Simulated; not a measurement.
InAgS2 (started from an entry of an open crystallographic database), relaxed with r2SCAN, was run under altered settings. All numbers are computed, without spin polarisation but where a row says otherwise.

```yaml
crystal:
  lattice:
    - [1.89376, 1.09336, 6.42322]
    - [-1.89376, 1.09336, 6.42322]
    - [0.00000, -2.18672, 6.42322]
  atoms:
    - { symbol: In, position: [0.00000, 0.00000, 0.00000] }
    - { symbol: Ag, position: [0.50000, 0.50000, 0.50000] }
    - { symbol: S, position: [0.74422, 0.74422, 0.74422] }
    - { symbol: S, position: [0.25578, 0.25578, 0.25578] }
```

The base run's other keys:
```yaml
kpoints:
  mp_grid: { grid: [4, 4, 4] }
hamiltonian:
  xc: hse06
scf:
  occupations: { method: fixed }
  n_extra_bands: 5
```

It takes 18 iterations with 1563 plane waves at 420 eV and 13 k points, and leaves a mean stress of +0.11 GPa. The gap over this mesh is 0.905 eV. It ran on 4 threads of Arm Neoverse N1 (shared host).

Outcomes, with energy and stress as changes against the base:

| setting | outcome | ΔF (meV/atom) | Δ mean stress (GPa) | gap on the mesh (eV) | iterations | wall time |
| --- | --- | --- | --- | --- | --- | --- |
| PBE hybrid, exx coeff 0.4, omega 0.1 1/Å | converged | – | -1.3 | 2.035 | 25 | 44 s |
| PBE hybrid, exx coeff 0.75, omega 0.3 1/Å | converged | – | -2.6 | 2.563 | 26 | 45 s |
| scf.mixing.beta: 1.0 | converged | 0.0 | 0.0 | 0.905 | 18 | 36 s |

A dash marks a value that wasn't obtained or can't be compared. Stress is positive in compression. The base took 39 s.

- PBE hybrid, exx coeff 0.4, omega 0.1 1/Å. That is 40 % exact exchange, screened with ω = 0.1 1/Å, against HSE06's 25 % screened at 0.208 1/Å. The mean stress moves by -1.3 GPa and the gap on the mesh by +1.129 eV (to 2.035). Totals of different functionals aren't comparable. The program warns that on this mesh the truncation of the exchange isn't bounded, so part of the change can be an error of the mesh.
- PBE hybrid, exx coeff 0.75, omega 0.3 1/Å. That is 75 % exact exchange, screened with ω = 0.3 1/Å, against HSE06's 25 % screened at 0.208 1/Å. The mean stress moves by -2.6 GPa and the gap on the mesh by +1.657 eV (to 2.563). Totals of different functionals aren't comparable.

Within 1 meV an atom, 0.1 GPa and 0.005 eV of the base stay: scf.mixing.beta: 1.0.

Spin-orbit coupling is left out, which matters wherever the heavy atoms make up the band edges.

The program warns that its thresholds are loose for a hybrid's stress.
